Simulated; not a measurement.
**BeTe: strain and displacement**

```xyz
2
Lattice="0.0000 2.8315 2.8315 2.8315 0.0000 2.8315 2.8315 2.8315 0.0000" Properties=species:S:1:pos:R:3 pbc="T T T"
Be    0.0000    0.0000    0.0000
Te    1.4157    1.4157    1.4157
```

Atom numbers follow the list: Be1, Te2.

The cell is the one relaxed in the Materials Project (mp-252), not relaxed further here; entries there can be hypothetical.

Spin–orbit coupling is left out, though it moves levels of the heavy atoms by tenths of an eV or more.

Level of theory: DFT, r2SCAN, all-electron LAPW, scalar-relativistic.

Sampling and basis: a Γ-centred 8×8×8 k mesh, Fermi–Dirac smearing of 0.02 eV, basis error target 1 meV/atom, no spin polarisation.

The unchanged cell is at -0.15 GPa, so energy changes include a term −P ΔV where the volume moves.

x, y and z are the Cartesian axes of the cell as listed; fractional coordinates follow a strain, and an engineering shear is twice the off-diagonal strain component.

With equal xy, yz and zx engineering shear strains of +3 %: energy change +11 meV/atom; stress change (xx, yy, zz, yz, xz, xy) 0.22, 0.22, 0.22, -1.71, -1.71, -1.71 GPa, compression positive; change of the force on Te2 (-0.090, -0.090, -0.090) eV/Å; gap on the k mesh 2.38 → 2.27 eV.

Problem. With this change (x and y strained by +3 %, z held), what becomes of the energy and stress and gap?

Solution. Energy change +18 meV/atom; stress change (xx, yy, zz, yz, xz, xy) -3.65, -3.65, -1.97, 0.00, 0.00, 0.00 GPa, compression positive; gap on the k mesh 2.38 → 2.29 eV.

Problem. With this change (atom 1 (Be) moved by (0.0000, 0.0000, 0.0300) Å), what becomes of the energy and stress and forces and gap?

Solution. Energy change +1 meV/atom; stress change (xx, yy, zz, yz, xz, xy) 0.03, 0.03, 0.01, 0.00, 0.00, 0.42 GPa, compression positive; change of the force on Be1 (0.000, 0.000, -0.191) eV/Å; gap on the k mesh 2.38 → 2.29 eV.

Problem. What force constant does this one finite step give for Be1 along its displacement (all its periodic images move with it)?

Solution. k = −ΔF·u/|u|² = 6.37 eV/Å², so the force pulls the atom back.

Run times: 4 timed runs behind this (inputs of 2 atoms) took 12 to 21 s of wall time each, on one thread (processor not recorded). Launch command of the longest: `dft run input.yaml --threads 1 --pin off --max-ram 2048MiB --backend cpu --events-out ev --progress --plain --runs-dir out`. The program was a development build.
